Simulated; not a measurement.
# VSe2 (P-3m1): reference runs, part 2 of 2

**4. Single point, PBE, collinear spin, ferromagnetic start, 18.74 Å³/atom (volume scaled by 0.94)**

input.yaml reads:

```yaml
crystal:
  lattice:
    - [3.2865113947, 0.0, 0.0]
    - [-1.6432556974, 2.8462023577, 0.0]
    - [0.0, 0.0, 6.0087811909]
  atoms:
    - { symbol: Se, position: [0.6666666667, 0.3333333333, 0.75] }
    - { symbol: Se, position: [0.3333333333, 0.6666666667, 0.25] }
    - { symbol: V, position: [0.0, 0.0, 0.0], spin: 2.0 }
hamiltonian:
  xc: pbe
  pseudopotentials: { kind: paw }
magnetization:
  spin_polarized: true
kpoints:
  mp_grid: { grid: [9, 9, 5] }
scf:
  occupations: { method: fermi_dirac, width: 0.05 }
output:
  forces: true
  stress: true
  eigenvalues: true
```

The run is started by

```bash
$ dft run input.yaml --threads 2 --pin off --max-ram 5120MiB --backend cpu --events-out ev --progress --plain --runs-dir out
```

It took 14 s on 2 threads of Intel Xeon at 2.70GHz, shared host; peak memory 0.47 GiB.

It converged, with:

```yaml
Free_energy: -13852.4963 eV
Pressure: 9.6 GPa
Largest_force: 1.139 eV/Å
Band_gap_on_the_k_mesh: none (metal or under the smearing width)
Net_moment: 0.45 μB per cell
Absolute_moment: 0.56 μB per cell
Site_moments: Se -0.01; V +0.41 μB
```

Caveat: this functional lacks dispersion, which binds the layers, so the pressure and a relaxed spacing across them are unreliable; forces of over 1 eV/Å show positions far from the minimum, so gaps and moduli don't describe the material at rest.

**5. Single point, PBE, collinear spin, ferromagnetic start, 19.13 Å³/atom (volume scaled by 0.96)**

Changes to input.yaml since step 4:

```diff
@@ -2,5 +2,5 @@
   lattice:
-    - [3.2865113947, 0.0, 0.0]
-    - [-1.6432556974, 2.8462023577, 0.0]
-    - [0.0, 0.0, 6.0087811909]
+    - [3.3096566038, 0.0, 0.0]
+    - [-1.6548283019, 2.8662466967, 0.0]
+    - [0.0, 0.0, 6.0510979456]
   atoms:
@@ -22 +22,5 @@
   eigenvalues: true
+  write_density: true
+  write_potential: true
+  elf: true
+  volumetric_format: npy
```

The run is started by

```bash
$ dft run input.yaml --threads 2 --pin off --max-ram 5120MiB --backend cpu --events-out ev --progress --plain --runs-dir out
```

Run time: 13 s. Hardware: 2 threads of Intel Xeon at 2.70GHz, shared host; peak memory 0.47 GiB.

Results (log left out):

```yaml
Free_energy: -13852.5588 eV
Pressure: 7.2 GPa
Largest_force: 0.860 eV/Å
Band_gap_on_the_k_mesh: none (metal or under the smearing width)
Net_moment: 0.58 μB per cell
Absolute_moment: 0.73 μB per cell
Site_moments: Se -0.02; V +0.53 μB
```

Caveat: this functional lacks dispersion, which binds the layers, so the pressure and a relaxed spacing across them are unreliable.

**6. Single point, PBE, collinear spin, ferromagnetic start, 19.53 Å³/atom (volume scaled by 0.98)**

Changes to input.yaml since step 5:

```diff
@@ -2,5 +2,5 @@
   lattice:
-    - [3.3096566038, 0.0, 0.0]
-    - [-1.6548283019, 2.8662466967, 0.0]
-    - [0.0, 0.0, 6.0510979456]
+    - [3.332482543, 0.0, 0.0]
+    - [-1.6662412715, 2.8860145399, 0.0]
+    - [0.0, 0.0, 6.0928309743]
   atoms:
@@ -22,5 +22 @@
   eigenvalues: true
-  write_density: true
-  write_potential: true
-  elf: true
-  volumetric_format: npy
```

Potentials or basis: built-in PAW.

The run is started by

```bash
$ dft run input.yaml --threads 2 --pin off --max-ram 5120MiB --backend cpu --events-out ev --progress --plain --runs-dir out
```

Wall time 11 s (2 threads of Intel Xeon at 2.70GHz, shared host); peak memory 0.47 GiB.

Results (log left out):

| Property | Result |
| --- | --- |
| Free energy | -13852.6038 eV |
| Pressure | 4.9 GPa |
| Largest force | 0.600 eV/Å |
| Band gap on the k mesh | none (metal or under the smearing width) |
| Net moment | 0.64 μB per cell |
| Absolute moment | 0.82 μB per cell |
| Site moments | Se -0.03; V +0.60 μB |

Caveat: this functional lacks dispersion, which binds the layers, so the pressure and a relaxed spacing across them are unreliable.

**7. Single point, PBE, collinear spin, ferromagnetic start, 19.93 Å³/atom**

Changes to input.yaml since step 6:

```diff
@@ -2,5 +2,5 @@
   lattice:
-    - [3.332482543, 0.0, 0.0]
-    - [-1.6662412715, 2.8860145399, 0.0]
-    - [0.0, 0.0, 6.0928309743]
+    - [3.355, 0.0, 0.0]
+    - [-1.6775, 2.9055152297, 0.0]
+    - [0.0, 0.0, 6.134]
   atoms:
```

The run is started by

```bash
$ dft run input.yaml --threads 2 --pin off --max-ram 5120MiB --backend cpu --events-out ev --progress --plain --runs-dir out
```

Wall time 12 s (2 threads of Intel Xeon at 2.70GHz, shared host); peak memory 0.47 GiB.

Results (log left out):

```
Free energy            : -13852.6329 eV
Pressure               : 2.9 GPa
Largest force          : 0.359 eV/Å
Band gap on the k mesh : none (metal or under the smearing width)
Net moment             : 0.68 μB per cell
Absolute moment        : 0.91 μB per cell
Site moments           : Se -0.04; V +0.66 μB
```

Caveat: this functional lacks dispersion, which binds the layers, so the pressure and a relaxed spacing across them are unreliable.

**8. Single point, PBE, collinear spin, ferromagnetic start, 20.33 Å³/atom (volume scaled by 1.02)**

Changes to input.yaml since step 7:

```diff
@@ -2,5 +2,5 @@
   lattice:
-    - [3.355, 0.0, 0.0]
-    - [-1.6775, 2.9055152297, 0.0]
-    - [0.0, 0.0, 6.134]
+    - [3.3772191906, 0.0, 0.0]
+    - [-1.6886095953, 2.9247576132, 0.0]
+    - [0.0, 0.0, 6.1746237004]
   atoms:
@@ -22 +22,5 @@
   eigenvalues: true
+  write_density: true
+  write_potential: true
+  elf: true
+  volumetric_format: npy
```

The run is started by

```bash
$ dft run input.yaml --threads 2 --pin off --max-ram 5120MiB --backend cpu --events-out ev --progress --plain --runs-dir out
```

It took 14 s on 2 threads of Intel Xeon at 2.70GHz, shared host; peak memory 0.48 GiB.

It converged, with:

| Quantity | Value |
| --- | --- |
| Free energy | -13852.6476 eV |
| Pressure | 1.1 GPa |
| Largest force | 0.134 eV/Å |
| Band gap on the k mesh | none (metal or under the smearing width) |
| Net moment | 0.72 μB per cell |
| Absolute moment | 0.98 μB per cell |
| Site moments | Se -0.04; V +0.71 μB |

Caveat: this functional lacks dispersion, which binds the layers, so the pressure and a relaxed spacing across them are unreliable.

**9. Single point, PBE, collinear spin, ferromagnetic start, 20.73 Å³/atom (volume scaled by 1.04)**

Changes to input.yaml since step 8:

```diff
@@ -2,5 +2,5 @@
   lattice:
-    - [3.3772191906, 0.0, 0.0]
-    - [-1.6886095953, 2.9247576132, 0.0]
-    - [0.0, 0.0, 6.1746237004]
+    - [3.3991497998, 0.0, 0.0]
+    - [-1.6995748999, 2.9437500779, 0.0]
+    - [0.0, 0.0, 6.214719783]
   atoms:
```

Potentials or basis: built-in PAW.

The run is started by

```bash
$ dft run input.yaml --threads 2 --pin off --max-ram 5120MiB --backend cpu --events-out ev --progress --plain --runs-dir out
```

Wall time 15 s (2 threads of Intel Xeon at 2.70GHz, shared host); peak memory 0.49 GiB.

It converged, with:

```yaml
Free_energy: -13852.6493 eV
Pressure: -0.6 GPa
Largest_force: 0.074 eV/Å
Band_gap_on_the_k_mesh: none (metal or under the smearing width)
Net_moment: 0.76 μB per cell
Absolute_moment: 1.06 μB per cell
Site_moments: Se -0.05; V +0.76 μB
```

Caveat: this functional lacks dispersion, which binds the layers, so the pressure and a relaxed spacing across them are unreliable.

**10. Single point, PBE, collinear spin, ferromagnetic start, 21.13 Å³/atom (volume scaled by 1.06)**

Changes to input.yaml since step 9:

```diff
@@ -2,5 +2,5 @@
   lattice:
-    - [3.3991497998, 0.0, 0.0]
-    - [-1.6995748999, 2.9437500779, 0.0]
-    - [0.0, 0.0, 6.214719783]
+    - [3.4208010192, 0.0, 0.0]
+    - [-1.7104005096, 2.9625005839, 0.0]
+    - [0.0, 0.0, 6.2543050527]
   atoms:
@@ -22,5 +22 @@
   eigenvalues: true
-  write_density: true
-  write_potential: true
-  elf: true
-  volumetric_format: npy
```

The run is started by

```bash
$ dft run input.yaml --threads 2 --pin off --max-ram 5120MiB --backend cpu --events-out ev --progress --plain --runs-dir out
```

Wall time 13 s (2 threads of Intel Xeon at 2.70GHz, shared host); peak memory 0.48 GiB.

Results (log left out):

```
Free energy            : -13852.6392 eV
Pressure               : -2.1 GPa
Largest force          : 0.267 eV/Å
Band gap on the k mesh : none (metal or under the smearing width)
Net moment             : 0.79 μB per cell
Absolute moment        : 1.13 μB per cell
Site moments           : Se -0.06; V +0.81 μB
```

Caveat: this functional lacks dispersion, which binds the layers, so the pressure and a relaxed spacing across them are unreliable.

**11. Equation of state, PBE, collinear spin, ferromagnetic start**

Potentials or basis: built-in PAW.

No new run: the results of the series are fitted here.

What came out:

```yaml
Equilibrium_volume: 20.58 Å³/atom
Bulk_modulus_at_fixed_shape_and_positions: 85 GPa
Pressure_derivative_of_the_bulk_modulus: 4.1
```

Energy against volume, from the lowest point:
```csv
volume (Å³/atom),energy (meV/atom)
18.736,50.99
19.134,30.17
19.533,15.15
19.931,5.44
20.330,0.55
20.729,0.00
21.127,3.35
```

Caveat: the cell was scaled at fixed shape and fractional positions, which overstates the stiffness of a crystal with free parameters, most of all of layers and chains; this functional lacks dispersion, which binds the layers, so the pressure and a relaxed spacing across them are unreliable.

**12. Overview**

```tsv
task	cell	gap on the mesh (eV)	pressure (GPa)	moment (μB)	largest force (eV/Å)
single point	as given	none	2.9	0.68	0.36
single point	atoms moved at random, drawn with an rms of 0.05 Å	none	4.7	0.70	1.34
equation of state	as given	-	-	-	-
```

Alike in all rows: level PBE; potentials or basis built-in PAW; spin collinear, ferromagnetic start; k mesh 9 × 9 × 5; cutoff (eV) 420; smearing fermi-dirac 0.05 eV.

Caveats: this functional lacks dispersion, which binds the layers, so the pressure and a relaxed spacing across them are unreliable (some runs); the cell was scaled at fixed shape and fractional positions, which overstates the stiffness of a crystal with free parameters, most of all of layers and chains (some runs).

Total energies depend on the potentials used, so only differences within one code and one set of settings carry meaning.
